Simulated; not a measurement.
Computed with an electronic-structure code, DFT PBE, scalar-relativistic, plane waves, PAW. All cells share a 420 eV cutoff and Γ-centred k meshes spaced at most about 0.3 Å⁻¹ (about 0.25 or finer for metals, 2π included). Collinear spin in cells that started with moments and kept them past the coarse steps, no spin elsewhere.

Temperature and zero-point effects are left out. Lower structures may exist.

Question: Order these relaxed structures of Ti3AlN by energy, lowest first, with the energy over the lowest of them.
A.

```cif
data_structure
_symmetry_space_group_name_H-M 'P3m1'
_symmetry_Int_Tables_number 156
_cell_length_a 2.8735
_cell_length_b 2.8735
_cell_length_c 10.6644
_cell_angle_alpha 90.000
_cell_angle_beta 90.000
_cell_angle_gamma 120.000
_cell_volume 76.26
loop_
_atom_site_label
_atom_site_type_symbol
_atom_site_symmetry_multiplicity
_atom_site_Wyckoff_symbol
_atom_site_fract_x
_atom_site_fract_y
_atom_site_fract_z
_atom_site_occupancy
Ti1 Ti 1 a 0.00000 0.00000 0.27638 1
Ti2 Ti 1 a 0.00000 0.00000 0.77667 1
Ti3 Ti 1 a 0.00000 0.00000 0.02163 1
Al1 Al 1 a 0.00000 0.00000 0.52605 1
N1 N 1 b 0.33333 0.66667 0.89927 1
```

B.

```cif
data_structure
_symmetry_space_group_name_H-M 'Cm'
_symmetry_Int_Tables_number 8
_cell_length_a 10.6243
_cell_length_b 2.9916
_cell_length_c 9.2511
_cell_angle_alpha 90.000
_cell_angle_beta 104.515
_cell_angle_gamma 90.000
_cell_volume 284.65
loop_
_atom_site_label
_atom_site_type_symbol
_atom_site_symmetry_multiplicity
_atom_site_Wyckoff_symbol
_atom_site_fract_x
_atom_site_fract_y
_atom_site_fract_z
_atom_site_occupancy
Ti1 Ti 2 a 0.07286 0.50000 0.96333 1
Ti2 Ti 2 a 0.42119 0.00000 0.48297 1
Ti3 Ti 2 a 0.03040 0.00000 0.22646 1
Ti4 Ti 2 a 0.36179 0.50000 0.76036 1
Ti5 Ti 2 a 0.18066 0.50000 0.48832 1
Ti6 Ti 2 a 0.32453 0.00000 0.01430 1
Al1 Al 2 a 0.26136 0.50000 0.23825 1
Al2 Al 2 a 0.11773 0.00000 0.71850 1
N1 N 2 a 0.44962 0.50000 0.99237 1
N2 N 2 a 0.27703 0.00000 0.61513 1
```

C.

```cif
data_structure
_symmetry_space_group_name_H-M 'Amm2'
_symmetry_Int_Tables_number 38
_cell_length_a 2.7191
_cell_length_b 8.9808
_cell_length_c 5.8843
_cell_angle_alpha 90.000
_cell_angle_beta 90.000
_cell_angle_gamma 90.000
_cell_volume 143.69
loop_
_atom_site_label
_atom_site_type_symbol
_atom_site_symmetry_multiplicity
_atom_site_Wyckoff_symbol
_atom_site_fract_x
_atom_site_fract_y
_atom_site_fract_z
_atom_site_occupancy
Ti1 Ti 4 d 0.00000 0.73160 0.70148 1
Ti2 Ti 2 a 0.00000 0.00000 0.47097 1
Al1 Al 2 a 0.00000 0.00000 0.92997 1
N1 N 2 b 0.50000 0.00000 0.19610 1
```

D.

```cif
data_structure
_symmetry_space_group_name_H-M 'Pm-3m'
_symmetry_Int_Tables_number 221
_cell_length_a 4.1267
_cell_length_b 4.1267
_cell_length_c 4.1267
_cell_angle_alpha 90.000
_cell_angle_beta 90.000
_cell_angle_gamma 90.000
_cell_volume 70.27
loop_
_atom_site_label
_atom_site_type_symbol
_atom_site_symmetry_multiplicity
_atom_site_Wyckoff_symbol
_atom_site_fract_x
_atom_site_fract_y
_atom_site_fract_z
_atom_site_occupancy
Ti1 Ti 3 c 0.50000 0.00000 0.50000 1
Al1 Al 1 a 0.00000 0.00000 0.00000 1
N1 N 1 b 0.50000 0.50000 0.50000 1
```

Answer: D (0 meV/atom), B (106 meV/atom), A (641 meV/atom), C (829 meV/atom). Forms: D antiperovskite type, Pm-3m, no spin; B Cm, no spin; A P3m1, moments up to 0.3 μB; C Amm2, no spin. Counting Al or Ti atoms around N (for each partner element, those within 1.25 times its shortest distance or 1.15 times the sum of covalent radii, where it is the nearest in units of that sum or under 1.3; a plus sign parts groups by distance over the sum of covalent radii; a slash parts the counts of unlike sites): D has N 6; B has N 5+1/6; A has N 6; C has N 2+6.

The magnetic state reached may not be the lowest. The Pm-3m cell at 14.1 Å³/atom was relaxed from a Materials Project cell. Cells relaxed within their symmetry can be saddle points. Some types were kept out of the candidates beforehand, so the set may lack a known form.

Time and hardware: 4 of the runs behind this (PBE cell relaxation; inputs of 5 to 10 atoms) took 8.1 s to 3.6 min of wall time each, on one thread of AMD EPYC 9R45 (Zen 5). Launch command: `dft run input.yaml --threads 1 --pin off --max-ram 2560MiB --backend cpu --events-out ev --progress --plain --runs-dir out`. The hosts were shared, so the times are rough. The program was a development build.
